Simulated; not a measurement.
# CsAu: stationary points along a deformation path

Level of theory: DFT r2SCAN, scalar-relativistic, plane waves, PAW. Cutoff 500 eV, Γ-centred 8×8×8 k-points, Gaussian smearing of 0.05 eV. Spin–orbit coupling is left out, which matters for the heavy elements here. No spin polarisation. Energies are free energies at this smearing, counted from the undisturbed cell; pressure is positive in compression.

The undisturbed cell (relaxed at this level):

```
CELL_PARAMETERS angstrom
4.27489 0.00000 0.00000
0.00000 4.27489 0.00000
0.00000 0.00000 4.27489
ATOMIC_POSITIONS crystal
Cs 0.50000 0.50000 0.50000
Au 0.00000 0.00000 0.00000
```

At fixed volume and fractional coordinates, lengths along (0.000, 0.000, 1.000) are scaled against those across it; ρ is that ratio over its starting value. V = 39.061 Å³/atom. Δσ is the stress along the axis less the mean stress across it (compression positive).

| ρ | ΔE (meV/atom) | Δσ (GPa) | space group |
| --- | --- | --- | --- |
| 0.707 | 160.5 | 7.32 | P4/mmm |
| 0.850 | 28.0 | 2.25 | P4/mmm |
| 1.000 | 0.0 | 0.00 | Pm-3m |
| 1.200 | 36.9 | -2.66 | P4/mmm |
| 1.414 | 153.5 | -6.26 | P4/mmm |

How does the stress give the slope of the energy, and where is the energy stationary?

Along the path d ln(length) is 2/3 d ln ρ on the axis and −1/3 d ln ρ across it, so dE/d ln ρ = −(2/3) V Δσ: the energy falls with ρ where Δσ is positive. Δσ vanishes or changes sign at ρ = 1.000 (Pm-3m), a minimum at 0.0 meV/atom. Pairs of stationary points between two samples would go unseen, and could change a minimum read from distant neighbours into a maximum. At ρ = 1.000 the cell is cubic, where symmetry alone makes the stress isotropic and the slope zero.

The gap closes along the scan, which can put kinks into the curve.

Time and hardware: 5 of the runs behind this (r2SCAN single point; inputs of 2 atoms) needed 7.5 to 17 s of wall time each (median 16 s), on one thread (processor not recorded). The program was a development build.
